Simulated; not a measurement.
## OsSi: strain energy, fitted

OsSi, Pm-3m, a = 2.936 Å. The structure is a Materials Project entry; whether it is the stable form wasn't checked. The program: r2SCAN, PAW, 500 eV, Γ-centred 14×14×14 mesh on 2 atoms, Gaussian smearing 0.10 eV; no spin polarisation. Series: biaxial strain in the a-b plane, c and atoms relaxed; x is the strain in per cent. y is the free energy over the unstrained cell, V0 = 12.650 Å³/atom.

| x (%) | y (meV/atom) |
| --- | --- |
| -6.0 | 219.91 |
| -4.0 | ? |
| -2.0 | 23.07 |
| 0.0 | 0.00 |
| 2.0 | 20.92 |
| 4.0 | 80.34 |
| 6.0 | 172.19 |

Task: Fit y = c2 x² + c3 x³ to the other rows, turn c2 into a modulus, and predict the missing energy.

Result: Least squares on the rows shown. y = 5.4479 x² − 0.11033 x³. In eV per unit strain² c2 is 54.48; M is the biaxial modulus (E = M V0 ε²): 54.48 × 160.2 / (12.650) = 690 GPa. At x = -4.0 the fit asked for gives 94.23 meV/atom. The run gave 95.98 meV/atom, so the fit is 1.75 meV/atom too low, 0.8 % of the span of the series, against an rms of 0.21 meV/atom on the fitted rows. With a term in x⁴ added, a fit to the same known rows predicts 94.55 meV/atom, no real gain.

Spin–orbit coupling is left out, which can shift energies with elements as heavy as these.

Wall time of the runs with 2 atoms in the input, where recorded: r2SCAN single point, 6.6 s; r2SCAN cell relaxation (6 runs), 29 to 43 s each. They ran on one thread (processor not recorded). The times give a sense of scale, and aren't a controlled comparison. The program was a development build.
